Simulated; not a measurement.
SnAu$_{5}$: how the plane-wave cutoff moves the results

The calculation used DFT PBE, scalar-relativistic, plane waves, PAW.

```
Sn Au
1.0
     2.54600    1.46993    4.77767
    -2.54600    1.46993    4.77767
     0.00000   -2.93987    4.77767
Sn Au
1 5
Direct
  0.00000 0.00000 0.00000
  0.66930 0.66930 0.66930
  0.33070 0.33070 0.33070
  0.50000 0.17365 0.82635
  0.82635 0.50000 0.17365
  0.17365 0.82635 0.50000
```

```json
{
  "Γ-centred k-mesh": "12×12×12",
  "occupation rule": "Gaussian smearing, 0.1 eV",
  "spin treatment": "unpolarised",
  "valence charge of the PAW sets": "Sn 14, Au 19"
}
```

The atoms are held and the plane-wave cutoff is swept. Energies are extrapolated to zero smearing and count from the reference run, 850 eV. The cell isn't necessarily relaxed at this level. Spin–orbit coupling is left out. Pressure is positive in compression and holds a correction for the finite cutoff (Pulay stress).

Times are rough; the reference took 3.5 min on 1 thread of Intel(R) Xeon(R) Processor @ 2.70GHz, with other jobs on the host, peak memory 2.3 GiB.

**Question.** One run gave ΔE = 96.8 meV/atom and P = 7.57 GPa. Which plane-wave cutoff did it use, of 150, 200, 250, 300, 350, 380, 420, 460, 520, 600, 700?

**Answer.** 300 eV. All runs:

```
cutoff (eV)  ΔE (meV/atom) P (GPa) largest change of a force component (eV/Å) plane waves at Γ  wall time (s)
        150          48935   -51.55                                       0.143               453             50
        200           8931    15.06                                       0.224               713             43
        250           1100     9.71                                       0.080               967             55
        300           96.8     7.57                                       0.007              1243             56
        350           6.56     7.74                                       0.001              1605             90
        380           2.69     7.76                                       0.000              1791             76
        420           1.53     7.74                                       0.000              2121            130
        460           0.69     7.73                                       0.000              2393            110
        520           0.23     7.73                                       0.000              2909            120
        600           0.12     7.73                                       0.000              3565            150
        700           0.06     7.73                                       0.000              4485            190
        850           0.00     7.73                                       0.000              6005            210
```